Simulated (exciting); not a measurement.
Cu3Sn: single point with PBEsol

Cu3Sn:

```xyz
4
Lattice="0.0000 3.0830 3.0830 3.0830 0.0000 3.0830 3.0830 3.0830 0.0000" Properties=species:S:1:pos:R:3 pbc="T T T"
Sn    0.0000    0.0000    0.0000
Cu    1.5415    1.5415    1.5415
Cu    4.6245    4.6245    4.6245
Cu    3.0830    3.0830    3.0830
```

The cell comes from a database or a generator and needn't be the stable form of this composition.

| Quantity | Value |
| --- | --- |
| Program | exciting sodium |
| Task | single point |
| Functional | PBEsol |
| Potentials or basis | all-electron LAPW+lo, shipped species files, valence relativity iora* |
| rgkmax | 9 |
| k mesh | 8 × 8 × 8 |
| Occupations | fermi-dirac, width 0.05 eV |
| Spin | no spin polarisation |
| gmaxvr (cutoff of density and potential) | 14 1/bohr |
| lmaxapw (and lmaxmat) | 10 |
| lmaxvr | 8 |
| nempty | 26 |
| Valence relativity | iora* |
| epsengy | 1e-05 Ha |
| epspot | 1e-05 Ha |
| maxscl | 60 |
| Muffin-tin radii | Sn 2.3, Cu 2.0 bohr |

```json
{
  "Band gap on the k mesh": "none (metal or under the smearing width)",
  "All electrons inside the program's atomic spheres": "Sn 47.43; Cu 27.34, 27.30 (radii Sn 2.3, Cu 2.0 bohr)"
}
```

Levels at points of the mesh, in eV from the Fermi level:
| k point | band 32 | band 33 | band 34 | band 35 | band 36 | band 37 | band 38 | band 39 | band 40 | band 41 |
| --- | --- | --- | --- | --- | --- | --- | --- | --- | --- | --- |
| (0.00, 0.00, 0.00) | -2.56 | -2.56 | 1.29 | 2.17 | 2.17 | 2.17 | 3.32 | 3.32 | 3.32 | 3.90 |
| (0.50, 0.00, 0.00) | -2.57 | -2.57 | -2.41 | 1.22 | 1.23 | 1.23 | 2.22 | 2.22 | 3.43 | 9.18 |
| (0.50, 0.50, 0.00) | -2.76 | -2.54 | -2.51 | -2.46 | -2.46 | 0.35 | 1.13 | 9.32 | 9.32 | 10.21 |

Wall time 4.9 min on 1 thread of Intel(R) Xeon(R) 6975P-C (Granite Rapids), on a shared host, peak memory 0.2 GiB.

Caveat: the log's total energy holds no entropy term; the free energy is that total less TS from the occupations.
